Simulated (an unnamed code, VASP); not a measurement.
# MoS2 in two plane-wave programs, part 2 of 2

Aim: how closely do two programs agree when they are given the same cell, functional and k mesh? Of the first pair: The structure shown is the start of the unnamed-code relaxation below; VASP solves that cell, so the two are compared at the walk's first step.

VASP 6.6.1 and the unnamed code.

So far: The starting structure; the unnamed code: relaxation, PBEsol with D3(BJ); VASP: single point, PBEsol with D3(BJ), start cell, pair 1.

## 3. VASP: single point, PBEsol with D3(BJ), start cell, pair 1 (continued)

Level of this step: PBEsol with D3(BJ), no spin polarisation; plane waves and PAW (S, Mo_sv) (VASP).

Numbers of over 12 decimals in the logs are rounded to 6 here.

From OUTCAR (step 3):

```text
ion  position               nearest neighbor table
   1  0.000  0.000  0.690-   5 2.39   5 2.39   5 2.39
   2  0.667  0.333  0.563-   5 2.39   5 2.39   5 2.39
   3  0.333  0.667  0.437-   6 2.39   6 2.39   6 2.39
   4  0.000  0.000  0.310-   6 2.39   6 2.39   6 2.39
   5  0.333  0.667  0.626-   1 2.39   2 2.39   1 2.39   2 2.39   1 2.39   2 2.39
   6  0.667  0.333  0.374-   4 2.39   3 2.39   3 2.39   4 2.39   4 2.39   3 2.39

  LATTYP: Found a hexagonal cell.
 ALAT       =     3.1710000000
 C/A-ratio  =     7.6229880164

 Subroutine GETGRP returns: Found 12 space group operations
 (whereof 12 operations were pure point group operations)

The static configuration has the point symmetry D_3d.

 Found     19 irreducible k-points:

   k-points           NKPTS =     19   k-points in BZ     NKDIM =     19   number of bands    NBANDS=     32

   dimension x,y,z NGX =    24 NGY =   24 NGZ =  160
   dimension x,y,z NGXF=    48 NGYF=   48 NGZF=  320

   ENCUT  =  400.0 eV  29.40 Ry    5.42 a.u.   5.17  5.17 39.42*2*pi/ulx,y,z

   NELECT =      52.0000    total number of electrons

 k-points in reciprocal lattice and weights: Automatic mesh
   0.00000000  0.00000000  0.00000000       0.007
   0.08333333  0.00000000  0.00000000       0.042
   0.16666667  0.00000000  0.00000000       0.042
   0.25000000  0.00000000  0.00000000       0.042
   0.33333333  0.00000000  0.00000000       0.042
   0.41666667  0.00000000  0.00000000       0.042
   0.50000000  0.00000000  0.00000000       0.021
   0.08333333  0.08333333  0.00000000       0.042
   0.16666667  0.08333333  0.00000000       0.083
[...]
0.33333333  0.25000000  0.00000000       0.083
   0.33333333  0.33333333  0.00000000       0.014

 average (electrostatic) potential at core
       1 -90.7554       2 -90.7907       3 -90.7907       4 -90.7554       5 -80.8334
       6 -80.8334

 E-fermi :   1.3919

 k-point     1 :       0.0000    0.0000    0.0000
  band No.  band energies     occupation
    ...
     26       1.0640      2.00000
     27       1.0738      2.00000
     28       1.0738      2.00000
     29       1.1252      2.00000
     30       1.1252      2.00000
     31       4.8201      0.00000
     32       4.8217      0.00000

 k-point     2 :       0.0833    0.0000    0.0000
  band No.  band energies     occupation
    ...
     23      -0.0822      2.00000
     24      -0.0585      2.00000
     25       0.3717      2.00000
     26       0.7329      2.00000
     27       1.3665      1.56248
     28       1.4814      0.02260
     29       1.5299      0.00202
     30       1.6247      0.00002
     31       4.4303      0.00000
     32       4.4968      0.00000

 k-point     3 :       0.1667    0.0000    0.0000
  band No.  band energies     occupation
    ...
     22      -0.5760      2.00000
     23      -0.5431      2.00000
     24      -0.5254      2.00000
     25       0.2466      2.00000
     26       0.4555      2.00000
     27       1.6457      0.00001
     28       1.9451      0.00000
     29       2.0074      0.00000
     30       2.0168      0.00000
     31       3.8865      0.00000
    ...

 Edisp (eV)   -1.81590

  Total      -1.25623    -1.25623     2.79541    -0.00000     0.00000    -0.00000
  in kB      -9.56168    -9.56169    21.27707    -0.00000     0.00000    -0.00000
  external pressure =        0.72 kB  Pullay stress =        0.00 kB

  energy-cutoff  :      400.00
  volume of cell :      210.50
      direct lattice vectors                 reciprocal lattice vectors
     3.171000000  0.000000000  0.000000000     0.315357931  0.182071957  0.000000000
    -1.585500000  2.746167000  0.000000000     0.000000000  0.364143914  0.000000000
     0.000000000  0.000000000 24.172495000     0.000000000  0.000000000  0.041369333

 POSITION                                       TOTAL-FORCE (eV/Angst)
 -----------------------------------------------------------------------------------
      0.00000      0.00000     16.67250        -0.000000      0.000000      0.650315
      1.58550      0.91539     13.61500        -0.000000     -0.000000     -0.810906
     -0.00000      1.83078     10.55750        -0.000000      0.000000      0.810906
      0.00000      0.00000      7.50000         0.000000     -0.000000     -0.650315
     -0.00000      1.83078     15.14375         0.000000      0.000000     -0.073283
      1.58550      0.91539      9.02875         0.000000     -0.000000      0.073283
 -----------------------------------------------------------------------------------
    total drift:                                0.000001     -0.000001     -0.000000

  FREE ENERGIE OF THE ION-ELECTRON SYSTEM (eV)
  ---------------------------------------------------
  free  energy   TOTEN  =       -46.9204165681 eV

  energy  without entropy=      -46.9141633156  energy(sigma->0) =      -46.91728994

 total charge
# of ion       s       p       d       tot
------------------------------------------
    1        1.359   2.326   0.000   3.685
    2        1.361   2.318   0.000   3.679
    3        1.361   2.318   0.000   3.679
    4        1.359   2.326   0.000   3.685
    5        2.308   6.236   3.971  12.515
    6        2.308   6.236   3.971  12.515
--------------------------------------------------
tot         10.055  21.759   7.942  39.756

[... 3 further parts left out ...]
```

## 4. Comparison

Known differences besides the potentials themselves: the cutoff is 420 eV in the unnamed code and 400 eV in VASP; the unnamed code makes its cores anew for this functional, VASP keeps those of its PBE data sets. Total energies have different zeros and are not compared.

Forces (eV/Å; atoms numbered as in POSCAR):

```tsv
atom	unnamed code x, y, z	VASP x, y, z
S1	0.000, 0.000, 0.641	0.000, 0.000, 0.650
S2	0.000, 0.000, -0.803	0.000, 0.000, -0.811
S3	0.000, 0.000, 0.803	0.000, 0.000, 0.811
S4	0.000, 0.000, -0.641	0.000, 0.000, -0.650
Mo5	0.000, 0.000, -0.075	0.000, 0.000, -0.073
Mo6	0.000, 0.000, 0.075	0.000, 0.000, 0.073
```

The forces differ by 4.0 meV/Å r.m.s., which is 1.2 % of the r.m.s. force of 0.347 eV/Å (both taken over all components). Where the cell holds vacuum, a pressure given here is an average over it and none of the material.

## 5. The unnamed code: relaxation, PBEsol with D3(BJ)

This run makes the geometry at which the two programs are then compared.

The structure compared here is the end of the unnamed-code relaxation.

This is the run of step 2 again, met here at its other cell.

## 6. VASP: single point, PBEsol with D3(BJ), cell relaxed in part, pair 2

The same cell, functional, mesh and smearing now go to VASP, with its own data sets.

Contents of INCAR:

```
SYSTEM = MoS2
PREC = Accurate
ENCUT = 500
EDIFF = 1E-06
NELM = 120
ISMEAR = -1
SIGMA = 0.02
LREAL = .FALSE.
ALGO = Normal
GGA = PS
IVDW = 12
NBANDS = 32
LASPH = .TRUE.
LORBIT = 11
LWAVE = .FALSE.
LCHARG = .FALSE.
ISIF = 2
GGA_COMPAT = .FALSE.
KPAR = 2
```

Contents of POSCAR:

```
MoS2
1.0
    3.0804060963      0.0000000000      0.0000000000
   -1.5402030481      2.6677099333      0.0000000000
    0.0000000000      0.0000000000     24.1724950000
S Mo
4 2
Direct
    1.0000000000      0.0000000000      0.6861833346
    0.6666666666      0.3333333334      0.5526581340
    0.3333333333      0.6666666667      0.4473418660
    1.0000000000      0.0000000000      0.3138166654
    0.3333333333      0.6666666667      0.6195766277
    0.6666666666      0.3333333334      0.3804233723
```

Contents of KPOINTS:

```
Automatic mesh
0
Gamma
12 12 1
0 0 0
```

PAW data sets: S and Mo_sv (PBE family, release 64).

Started as:

```
> mpirun -np 2 vasp_std
```

Output:

```text
[banner, memory and clock lines left out]
running    2 mpi-ranks, on    1 nodes
[...]
[... a notice as in an earlier step ...]

 LDA part: xc-table for (Slater+PW92), standard interpolation
 POSCAR, INCAR and KPOINTS ok, starting setup
[...]
entering main loop
       N       E                     dE             d eps       ncg     rms          rms(c)
DAV:   1     0.442956023778E+03    0.44296E+03   -0.28025E+04  1464   0.138E+03
DAV:   2    -0.195104920056E+02   -0.46247E+03   -0.45165E+03  1608   0.345E+02
DAV:   3    -0.471149165828E+02   -0.27604E+02   -0.26974E+02  1520   0.769E+01
DAV:   4    -0.479680529771E+02   -0.85314E+00   -0.84737E+00  1552   0.135E+01
[...]
DAV:  23    -0.451649263431E+02   -0.45795E-05   -0.23036E-07   888   0.109E-03    0.745E-04
DAV:  24    -0.451649282546E+02   -0.19115E-05   -0.13036E-07   872   0.718E-04    0.202E-04
DAV:  25    -0.451649285208E+02   -0.26615E-06   -0.24692E-08   768   0.349E-04
   1 F= -.47156610E+02 E0= -.47154087E+02  d E =-.504460E-02
```

OUTCAR, selected parts (step 6):

```text
 Edisp (eV)   -1.99168

  Total      -0.03961    -0.03961     0.06378    -0.00000     0.00000    -0.00000
  in kB      -0.31952    -0.31952     0.51447    -0.00000     0.00000    -0.00000
  external pressure =       -0.04 kB  Pullay stress =        0.00 kB

 POSITION                                       TOTAL-FORCE (eV/Angst)
 -----------------------------------------------------------------------------------
      0.00000      0.00000     16.58676        -0.000000     -0.000000      0.008752
      1.54020      0.88924     13.35913        -0.000000      0.000000     -0.011624
     -0.00000      1.77847     10.81337         0.000000     -0.000000      0.011624
      0.00000      0.00000      7.58573         0.000000      0.000000     -0.008752
     -0.00000      1.77847     14.97671        -0.000000      0.000000      0.013702
      1.54020      0.88924      9.19578         0.000000     -0.000000     -0.013702
 -----------------------------------------------------------------------------------
    total drift:                                0.000001     -0.000001     -0.000000

  FREE ENERGIE OF THE ION-ELECTRON SYSTEM (eV)
  ---------------------------------------------------
  free  energy   TOTEN  =       -47.1566096680 eV

  energy  without entropy=      -47.1515650637  energy(sigma->0) =      -47.15408737

[... 1 part as in an earlier step ...]

[... 2 further parts left out ...]
[key lines of the parts left out:]
E-fermi :   1.7376
```

## 7. Side by side

What differs besides the data sets and the points named for the pairs above, as far as they apply: the cutoff is 420 eV in the unnamed code and 500 eV in VASP; the unnamed code's pressure holds a Pulay correction, VASP's none. Total energies have different zeros and are not compared.

The two programs side by side:

```tsv
quantity	unnamed code	VASP	difference
pressure (GPa)	-0.02	0.00	-0.01
```

The largest component of a force difference here is 4 meV/Å. Where the cell holds vacuum, a pressure given here is an average over it and none of the material.

## 8. Summary of results

```
r.m.s. force difference (single point, PBEsol with D3(BJ), start cell, pair 1)          : 1.2 % of the r.m.s. force
difference in pressure (single point, PBEsol with D3(BJ), cell relaxed in part, pair 2) : -0.015 GPa
```

The r.m.s. force difference is 1.2 % of the r.m.s. force (single point, PBEsol with D3(BJ), start cell, pair 1), within the 3 % picked in this series as the mark of a large difference. How closely two codes agree says nothing of how well the functional describes the real material.

[Lines on the potential files, build, host, timing and source positions are cut from VASP's logs without a mark.]

[Logs are printed without paths, hosts, clocks, repeated set-up lines and the standing remarks that a program may print on its own settings, such as how far it seeks lower states.]

[Hosts, paths, dates, database ids (printed as entryN), source tags and the programs' standing remarks are cut or masked in the printed files.]

[VASP runs that did not converge can be left out without a line of their own.]
